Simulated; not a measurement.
Two inputs for Sr₃ScB₃O₉

Cell: a COD entry whose atoms were relaxed with PBE, the cell held.

Space group R-3:H (No. 148); a = 12.1350, c = 9.1840 Å, γ = 120.00°.

| site | Wyckoff | site symmetry | x | y | z |
| --- | --- | --- | --- | --- | --- |
| Sr | 18f | 1 | 0.7070 | 0.8038 | 0.6419 |
| Sc7 | 3b | -3. | 0.0000 | 0.0000 | 0.5000 |
| Sc8 | 3a | -3. | 0.0000 | 0.0000 | 0.0000 |
| B | 18f | 1 | 0.1936 | 0.1370 | 0.7667 |
| O15 | 18f | 1 | 0.4889 | 0.7009 | 0.5277 |
| O21 | 18f | 1 | 0.6718 | 0.5984 | 0.5189 |
| O27 | 18f | 1 | 0.0528 | 0.1652 | 0.3807 |

One atom of each set is listed; the run and its k-mesh use a cell of 32 atoms with edges of 7.65, 7.65, 7.65 Å.

Reference run. Computed with an electronic-structure code: DFT, PBE, plane waves and PAW, scalar-relativistic, 420 eV cutoff, Γ-centred 3×3×3 k-points, Fermi–Dirac smearing 0.02 eV.

(1) The input is changed as follows: `scf.occupations`: {method: fermi_dirac, width: 0.02} → {method: gaussian, width: 2.0}; `scf.max_iter`: not typed → 60. What happens to V_zz (10²¹ V/m²) and η?

Results:

(1) 

| site | V_zz reference | η reference | V_zz changed | η changed |
| --- | --- | --- | --- | --- |
| Sr | -4.41 | 0.51 | -4.39 | 0.53 |
| Sc7 | 1.33 | 0.00 | 1.33 | 0.00 |
| Sc8 | -1.09 | 0.00 | -0.98 | 0.00 |
| B | 2.56 | 0.17 | 2.53 | 0.16 |
| O15 | -5.83 | 0.76 | -5.38 | 0.82 |
| O21 | -6.20 | 0.45 | -5.58 | 0.51 |
| O27 | -5.58 | 0.80 | -5.28 | 0.82 |

The largest change of V_zz is on O21, from -6.20 to -5.58. In per cent, |V_zz| changes by 0 on Sr, -9 to 0 on Sc, -1 on B, -10 to -5 on O (all sites that start above 0.5). At these positions, which the reference run relaxed to, the changed run has forces up to 0.3 eV/Å, so its atoms aren't at their own equilibrium. The changed input holds a smearing of electronvolts, so its numbers aren't properties of the crystal.

On the reference run: Without spin–orbit coupling (the program notes it for Sr) the gradients can shift by some per cent, and by up to a factor of two, as the program warns.

Cost: of two timed runs behind this (inputs of 32 atoms), the shorter needed 14 s of wall time and the longer 41 s, on 4 threads of Arm Neoverse V1. Launch command: `dft run input.yaml --threads 4 --pin off --max-ram 8192MiB --backend cpu --events-out ev --progress --plain --runs-dir out`. The hosts were shared with other jobs. The program was a development build.
